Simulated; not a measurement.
Stoichiometric slabs of InGaAs2 (P-4m2 (No. 115)), cut along different planes. They are 10 to 10 Å thick, cut from the relaxed bulk and then relaxed; γ is the mean of both faces, φ the top face's.

```xyz
4
Lattice="4.1441 0.0000 0.0000 0.0000 4.1441 0.0000 0.0000 0.0000 5.9040" Properties=species:S:1:pos:R:3 pbc="T T T"
In    0.0000    0.0000    2.9520
Ga    2.0721    2.0721    0.0000
As    2.0721    0.0000    4.5444
As    0.0000    2.0721    1.3596
```

Method: DFT PBEsol, scalar-relativistic, plane waves, PAW. Cutoff 420 eV, k spacing 0.19 to 0.25 Å⁻¹, dipole correction; spin where the bulk is magnetic.

```
            slab cell (Å²)  γ as cut (J/m²)  γ relaxed (J/m²)  φ (eV)
(100), InAs/GaAs       24.5             1.03              0.59
  (110), InGa/As       34.6             1.53              1.16    3.68
    (001), As/Ga       17.2             1.63              1.62    5.83
```

(1) Estimate γ for (001), As/In (cell 17.2 Å², bulk gap 0.0 eV).

(2) Which of these faces must appear on a crystal's equilibrium shape?

Where a slab's two faces differ, γ is their mean, each face has its own, which moves with the chemical potentials, and such polar cuts usually reconstruct, which these small cells can't show; the order above holds for the means.

Answers

(1) 1.50 J/m² as cut and 1.48 J/m² relaxed, number 3 from the lowest of the 4.

(2) By Wulff's rule each face lies at a distance from the centre in proportion to its γ, so the lowest, (100), InAs/GaAs at 0.59 J/m², lies nearest and is sure to appear among those computed; areas also depend on angles and on how many equivalent faces there are.

Cost: 15 of the runs behind this needed 4.8 s to 26 min of wall time each (median 98 s), on 1 to 4 threads of various AMD EPYC, Arm Neoverse and Intel Xeon processors (where recorded). Among them: PBEsol single point (7 runs, 4 to 16 atoms), 11 s to 3.6 min each on 1 to 2 threads; PBEsol cell relaxation (4 atoms), 3.7 min on one thread; PBEsol relaxation (4 runs, 8 to 16 atoms), 4 to 26 min each on 1 to 2 threads. This isn't a like-for-like benchmark. Some hosts were shared, and the program was a development build.
